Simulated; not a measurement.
A run of the program:

File input.yaml:

```yaml
crystal:
  lattice:
    - [4.83555843, -2.75216853, 0.0]
    - [4.83555843, 2.75216853, 0.0]
    - [0.0, 0.0, 4.92453293]
  atoms:
    - { symbol: Al, position: [0.00767102, 0.32863678, 0.93177223] }
    - { symbol: Al, position: [0.67136322, 0.99232898, 0.93177223] }
    - { symbol: Al, position: [0.32863678, 0.00767102, 0.43177223] }
    - { symbol: Al, position: [0.99232898, 0.67136322, 0.43177223] }
    - { symbol: O, position: [0.21910179, 0.78089821, 0.4891512] }
    - { symbol: O, position: [0.10106287, 0.34116399, 0.58752217] }
    - { symbol: O, position: [0.65883601, 0.89893713, 0.58752217] }
    - { symbol: O, position: [0.34116399, 0.10106287, 0.08752217] }
    - { symbol: O, position: [0.89893713, 0.65883601, 0.08752217] }
    - { symbol: O, position: [0.78089821, 0.21910179, 0.9891512] }
hamiltonian:
  xc: blyp
  pseudopotentials: { kind: paw }
kpoints:
  mp_grid: { grid: [6, 6, 6] }
scf:
  occupations: { method: fermi_dirac, width: 0.05 }
output:
  forces: true
  stress: true
  eigenvalues: true
relax:
  f_tol: 0.01
  max_steps: 40
  cell: { stress_tol: 0.05 }
```

Potentials or basis: built-in PAW.

Run with:

```bash
$ dft run input.yaml --threads 4 --pin off --max-ram 11264MiB --backend cpu --events-out ev --progress --plain --runs-dir out
```

Hardware: 4 threads of Arm Neoverse V1, on a shared host.

Estimate the wall time of this run.

Run time: 79 s on 4 threads of Arm Neoverse V1 (shared host), peak memory 0.53 GiB. Counts: scf iterations 67, plane waves 2693, k points 52, bands 34, ion steps 11.
